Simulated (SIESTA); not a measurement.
CuCl2:

```
Cu Cl
1.0
     7.56486    0.00000    0.00000
     4.87643    5.78338    0.00000
    -6.22064   -2.89169    3.18885
Cu Cl
1 2
Direct
  0.00000 0.00000 0.00000
  0.00000 0.50000 0.50000
  0.50000 0.00000 0.50000
```

Measurements of this composition are mostly on another form, of space group No. 12.

Base run:

```yaml
Program: SIESTA 5.4.2
Functional: LDA
Potentials_or_basis: PseudoDojo 0.4 standard (LDA files)
Basis: DZP (energy shift 0.003 Ry; two zetas on semicore shells)
Grid_cutoff: 800 Ry
Energy_shift: 0.003 Ry
k_mesh: 8 × 8 × 8
Occupations: fermi-dirac, width 0.05 eV
Spin: no spin polarisation
```

Its results: band gap on the k mesh none (metal or under the smearing width); pressure -1.3 GPa.

**Question.** The run is repeated on the same cell with these changes: functional from LDA to PBEsol; potentials or basis from PseudoDojo 0.4 standard (LDA files) to PseudoDojo 0.4 standard (PBEsol files). What comes out?

**Answer.** Band gap on the k mesh none (metal or under the smearing width); pressure -0.3 GPa.

Caveats: short orbitals over semicore shells can move pressures by several GPa; the basis of atomic orbitals isn't converged, which shifts pressures, moduli and gaps; an odd number of electrons without spin polarisation forces a metal; a magnetic or distorted state may lie lower; the run has no spin polarisation; semilocal functionals often make such compounds metallic where correlation or magnetic order opens a gap, which also shifts bond lengths.

Wall-clock times with 3 atoms in the input: LDA band structure, 37 s; PBEsol band structure, 48 s. They ran on one thread of Arm Neoverse V2. Launch command: `siesta CuCl2.fdf > CuCl2.out 2>&1`. The times give a sense of scale, and aren't a controlled comparison. The hosts were shared with other jobs, which can slow a run.
